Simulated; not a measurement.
The system is MgSe.

```
CELL_PARAMETERS angstrom
0.00000 2.96893 2.96893
2.96893 0.00000 2.96893
2.96893 2.96893 0.00000
ATOMIC_POSITIONS crystal
Se 0.75000 0.75000 0.75000
Mg 0.00000 0.00000 0.00000
```

The cell comes from a database or a generator and needn't be the stable form of this composition.

- Program: an electronic-structure code
- Task: relaxation of cell and atoms
- Functional: HF
- Potentials or basis: built-in PAW
- Cutoff: 420 eV (not typed: the program's choice for these potentials)
- k mesh: 4 × 4 × 4
- Occupations: fermi-dirac, width 0.05 eV
- Spin: no spin polarisation

At the start: volume 26.17 Å³/atom.

**Question.** Where does the relaxation end?

**Answer.** It ends after 4 steps and the volume is 27.57 Å³/atom (+5.3 %); space group F-43m (No. 216, to 0.05 Å).

The path:
```
step  energy change (eV)  largest force (eV/Å)  volume (Å³)
   1              0.0000                0.0000        52.34
   2             -0.0225                0.0000        55.20
   3             -0.0225                0.0000        55.14
   4             -0.0234                0.0000        55.14
```

Final structure:
```
Se Mg
1.0
     0.00000    3.02089    3.02089
     3.02089    0.00000    3.02089
     3.02089    3.02089    0.00000
Se Mg
1 1
Direct
  0.75000 0.75000 0.75000
  0.00000 0.00000 0.00000
```

Caveat: the k mesh is coarse (spacing up to 0.46 Å⁻¹), so the values aren't converged, least of all with exact exchange; the plane-wave basis is chosen anew once the cell has moved, so the energies of steps on either side of that aren't comparable; the PAW data sets come from PBE, with cores solved anew for the run's functional, which leaves a small shift of forces and pressure.

A run of the HF cell relaxation behind this (2 atoms in its input) took 35 s (wall time) on 2 threads of AMD EPYC 7R32 (Zen 2), with a peak memory of 0.77 GiB. Launch command: `dft run input.yaml --threads 2 --pin off --max-ram 5632MiB --backend cpu --events-out ev --progress --plain --runs-dir out`. The host was shared, and the program was a development build.
